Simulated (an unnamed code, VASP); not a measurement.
# Zn35S36 (V_Zn): VASP beside the unnamed code, part 2 of 2

Aim: how closely do two programs agree when they are given the same cell, functional and k mesh? The cell is taken from a series of runs on this material, whose earlier steps may have relaxed, scaled, displaced or heated it; both programs get it as it stands.

VASP 6.6.1 and the unnamed code.

So far: Set-up; the unnamed code: single point, PBEsol.

### 3. VASP: single point, PBEsol

Level of this step: PBEsol, spin-polarised from a ferromagnetic start; plane waves and PAW (Zn, S) (VASP).

The same cell, functional, mesh and smearing now go to VASP, with its own data sets.

Lines of VASP's logs that name or quote its potential files are left out.

Contents of INCAR:

```
SYSTEM = Zn35S36
PREC = Accurate
ENCUT = 400
EDIFF = 1E-06
NELM = 200
ISMEAR = -1
SIGMA = 0.01
LREAL = Auto
ALGO = Normal
GGA = PS
NELECT = 637
NBANDS = 376
ISPIN = 2
MAGMOM = 0 0 0.01 0 0 0 0 0 0 0 0 0 0 0 0.01 0 0 0 0 0 0 0 0 0 0 0 0 0 0 0.01 0 0 0 0.01 0 0.02 0.02 0.01 0.01 0.01 0.05 0.06 0.01 0.01 0.1 0 0 0 0.01 0.01 0 0.01 0.1 0 0 0.01 0.01 0 0 0 0.04 0 0 0.02 0.02 0.01 0.01 0 0.01 0.01 0
LORBIT = 11
LWAVE = .FALSE.
LCHARG = .FALSE.
ISIF = 2
ISYM = 0
NUPDOWN = 1
LASPH = .TRUE.
GGA_COMPAT = .FALSE.
KPAR = 4
```

Contents of POSCAR:

```
Zn35S36
1.0
    0.0000000000      8.0345332199      8.0345332199
    8.0345332199      0.0000000000      8.0345332199
   10.7127109599     10.7127109599      0.0000000000
Zn S
35 36
Direct
    0.9997100000      0.9998800000      0.0003200000
    0.0005700000      0.9989200000      0.2512500000
    0.0060100000      0.9964900000      0.4990500000
    0.0010500000      0.9996900000      0.7487500000
    0.0002500000      0.3339700000      0.9999600000
    0.9995600000      0.3331700000      0.2509300000
    0.0003500000      0.3340700000      0.4989200000
    0.0012400000      0.3349800000      0.7485400000
    0.0001900000      0.6660300000      0.9999500000
    0.0000600000      0.6652800000      0.2510400000
    0.0115600000      0.6623300000      0.4971000000
    0.0100900000      0.6631200000      0.7471900000
    0.3324300000      0.0002300000      0.0010700000
    0.3301100000      0.9971200000      0.2561000000
    0.3302100000      0.9986400000      0.4983300000
    0.3324300000      0.0018200000      0.7488000000
    0.3323600000      0.3337800000      0.9999600000
    0.3316300000      0.3337300000      0.2510200000
    0.3287200000      0.3451500000      0.4970600000
    0.3294800000      0.3437900000      0.7471300000
    0.3330900000      0.6667400000      0.0001000000
    0.3292600000      0.6628400000      0.2583900000
    0.3301700000      0.6639200000      0.7475800000
    0.6658900000      0.9995400000      0.0010900000
    0.6651800000      0.9988700000      0.2513400000
    0.6664600000      0.0001100000      0.4997000000
    0.6670000000      0.0007000000      0.7494700000
    0.6662900000      0.3333900000      0.0002800000
    0.6652700000      0.3342400000      0.2512300000
    0.6628400000      0.3397000000      0.4990200000
    0.6659800000      0.3347300000      0.7487700000
    0.6665000000      0.6661500000      0.0010600000
    0.6635700000      0.6637000000      0.2561300000
    0.6649400000      0.6639200000      0.4983300000
    0.6680600000      0.6662100000      0.7487500000
    0.2500500000      0.2499300000      0.1872800000
    0.2504400000      0.2505200000      0.4378700000
    0.2511100000      0.2514500000      0.6863500000
    0.2504700000      0.2505900000      0.9364500000
    0.2505600000      0.5842200000      0.1871400000
    0.2558500000      0.5894500000      0.4408100000
    0.2544300000      0.5881600000      0.6785600000
    0.2503900000      0.5840600000      0.9368300000
    0.2505400000      0.9162200000      0.1877600000
    0.2512800000      0.9115000000      0.4393900000
    0.2508400000      0.9165200000      0.6870400000
    0.2502400000      0.9174300000      0.9369400000
    0.5830400000      0.2501500000      0.1876300000
    0.5822300000      0.2504800000      0.4380800000
    0.5824300000      0.2506400000      0.6872600000
    0.5833800000      0.2504000000      0.9369900000
    0.5825700000      0.5842100000      0.1877600000
    0.5778300000      0.5849900000      0.4393700000
    0.5827900000      0.5845600000      0.6870200000
    0.5837800000      0.5839400000      0.9369000000
    0.5825800000      0.9161700000      0.1878500000
    0.5825900000      0.9163100000      0.4382500000
    0.5833100000      0.9170500000      0.6874000000
    0.5832300000      0.9169900000      0.9372900000
    0.9164600000      0.2500800000      0.1874800000
    0.9158400000      0.2495000000      0.4380200000
    0.9168700000      0.2505700000      0.6870000000
    0.9169500000      0.2506100000      0.9368700000
    0.9163800000      0.5836700000      0.1872600000
    0.9168300000      0.5841100000      0.4379100000
    0.9177300000      0.5848500000      0.6863500000
    0.9168800000      0.5841300000      0.9364900000
    0.9164600000      0.9166700000      0.1876500000
    0.9168000000      0.9158900000      0.4381100000
    0.9168900000      0.9161300000      0.6872700000
    0.9167800000      0.9170200000      0.9369900000
```

Contents of KPOINTS:

```
Points of the shifted mesh
8
Reciprocal
 0.2500000000  0.2500000000  0.2500000000 1
 0.2500000000  0.2500000000  0.7500000000 1
 0.2500000000  0.7500000000  0.2500000000 1
 0.2500000000  0.7500000000  0.7500000000 1
 0.7500000000  0.2500000000  0.2500000000 1
 0.7500000000  0.2500000000  0.7500000000 1
 0.7500000000  0.7500000000  0.2500000000 1
 0.7500000000  0.7500000000  0.7500000000 1
```

Potentials, in the order of the species: Zn and S (PBE family, release 64).

Launch:

```
$ mpirun -np 8 vasp_std
```

Numbers of over 12 decimals in the logs are rounded to 6 here.

Output:

```text
[banner, memory and clock lines left out]
running    8 mpi-ranks, on    1 nodes
[...]
|                                                                             |
|           W    W    AA    RRRRR   N    N  II  N    N   GGGG   !!!           |
|           W    W   A  A   R    R  NN   N  II  NN   N  G    G  !!!           |
|           W    W  A    A  R    R  N N  N  II  N N  N  G       !!!           |
|           W WW W  AAAAAA  RRRRR   N  N N  II  N  N N  G  GGG   !            |
|           WW  WW  A    A  R   R   N   NN  II  N   NN  G    G                |
|           W    W  A    A  R    R  N    N  II  N    N   GGGG   !!!           |
|                                                                             |
|     For optimal performance we recommend to set                             |
|       NCORE = 2 up to number-of-cores-per-socket                            |
|     NCORE specifies how many cores store one orbital (NPAR=cpu/NCORE).      |
|     This setting can greatly improve the performance of VASP for DFT.       |
[...]
DAV:   5    -0.280329043023E+03   -0.29744E+01   -0.29569E+01 13648   0.102E+01BRMIX: very serious problems
 the old and the new charge density differ
 old charge density:   636.00000 new  637.00000
BRMIX: very serious problems
 the old and the new charge density differ
 old charge density:   636.00000 new  637.00000
BRMIX: very serious problems
 the old and the new charge density differ
 old charge density:   636.00000 new  637.00000
BRMIX: very serious problems
 the old and the new charge density differ
 old charge density:   636.00000 new  637.00000
    0.424E+01
DAV:   6    -0.264590503265E+03    0.15739E+02   -0.35176E+01 16168   0.500E+01    0.320E+01
DAV:   7    -0.266391876747E+03   -0.18014E+01   -0.55903E+01 14352   0.118E+01    0.128E+01
DAV:   8    -0.265454582951E+03    0.93729E+00   -0.50512E+00 15072   0.139E+01    0.417E+00
DAV:   9    -0.265364948653E+03    0.89634E-01   -0.13449E+00 15976   0.699E+00    0.157E+00
[...]
DAV:  18    -0.265364405507E+03    0.74634E-05   -0.70902E-05 15816   0.609E-02    0.166E-02
DAV:  19    -0.265364408435E+03   -0.29275E-05   -0.46194E-05 15032   0.387E-02    0.632E-03
DAV:  20    -0.265364408789E+03   -0.35428E-06   -0.81893E-06 11840   0.104E-02
   1 F= -.26536441E+03 E0= -.26536173E+03  d E =-.536577E-02  mag=     0.9999
```

Hardware: 8 MPI ranks of Intel Xeon 6975P-C (Granite Rapids), shared host.

From OUTCAR (step 3):

```text
  FREE ENERGIE OF THE ION-ELECTRON SYSTEM (eV)
  ---------------------------------------------------
  free  energy   TOTEN  =      -265.3644087889 eV

  energy  without entropy=     -265.3590430149  energy(sigma->0) =     -265.36172590

 magnetization (x)
# of ion       s       p       d       tot
------------------------------------------
    1       -0.000  -0.000   0.001   0.001
    2       -0.000  -0.000   0.001   0.001
    3       -0.001   0.002   0.008   0.009
    4       -0.000  -0.000   0.001   0.001
    5       -0.000  -0.000   0.001   0.001
    6       -0.001  -0.001   0.003   0.002
    7       -0.001  -0.001   0.003   0.002
    8       -0.000   0.000   0.001   0.001
    9       -0.000  -0.000   0.002   0.002
   10       -0.000  -0.000   0.002   0.001
   11       -0.001   0.001   0.005   0.006
   12       -0.001   0.001   0.005   0.005
   13       -0.000   0.000   0.002   0.002
[...]
--------------------------------------------------
tot          0.004   0.603   0.102   0.710

[... 1 further part left out ...]
```

The run ends at a pressure of 0.39 GPa, with forces up to 0.074 eV/Å.

### 4. Comparison

Known differences besides the potentials themselves: VASP starts from the moments at which the unnamed code ended; the cutoff is 750 eV in the unnamed code and 400 eV in VASP (PREC = Accurate, projectors in real space); the unnamed code makes its cores anew for this functional, VASP keeps those of its PBE data sets; site moments are counted in spheres of each program's own size. Total energies have different zeros and are not compared.

Both answers:

| quantity | unnamed code | VASP | difference |
| --- | --- | --- | --- |
| total moment, fixed by the input (μB) | 1.00 | 1.00 | 0.00 |
| moment on S53 (μB) | 0.10 | 0.10 | 0.00 |
| moment on S45 (μB) | 0.10 | 0.10 | 0.00 |
| moment on S42 (μB) | 0.06 | 0.06 | 0.00 |
| moment on S41 (μB) | 0.05 | 0.05 | 0.00 |

Forces on 8 of the 71 atoms, those with the largest forces and the largest differences (eV/Å; atoms numbered as in POSCAR):

| atom | unnamed code x, y, z | VASP x, y, z |
| --- | --- | --- |
| Zn3 | -0.002, -0.017, 0.047 | -0.005, -0.016, 0.052 |
| Zn22 | -0.022, -0.025, 0.072 | -0.020, -0.022, 0.064 |
| Zn30 | -0.016, -0.002, 0.046 | -0.016, -0.005, 0.050 |
| S40 | 0.026, 0.026, -0.040 | 0.026, 0.026, -0.039 |
| S41 | -0.016, -0.017, -0.063 | -0.003, -0.004, -0.051 |
| S42 | -0.010, -0.009, -0.031 | -0.022, -0.021, -0.019 |
| S45 | -0.031, 0.037, -0.023 | -0.042, 0.049, -0.035 |
| S53 | 0.038, -0.028, -0.025 | 0.050, -0.041, -0.037 |

The forces differ by 3.6 meV/Å r.m.s., which is 17.7 % of the r.m.s. force of 0.020 eV/Å (both taken over all components). The cell carries a charge of -1 e against a uniform background, so its pressure also hangs on how the neutralising background is counted, and in a defect's cell a gap may be the spacing between its levels.

### 5. Results

| Item | Value |
| --- | --- |
| difference in moment on S53 (single point, PBEsol) | -0.0020 μB |

In words: The difference in moment on S53 is -0.0020 μB (single point, PBEsol). Such differences can come from data sets, numerical settings and the points named under the comparisons, not from the functional's error against experiment.

[Lines on the potential files, build, host, timing and source positions are cut from VASP's logs without a mark.]

[Logs are printed without paths, hosts, clocks, repeated set-up lines and the standing remarks that a program may print on its own settings, such as how far it seeks lower states.]

[Hosts, paths, dates, database ids (printed as entryN), source tags and the programs' standing remarks are cut or masked in the printed files.]

[VASP runs that did not converge can be left out without a line of their own.]
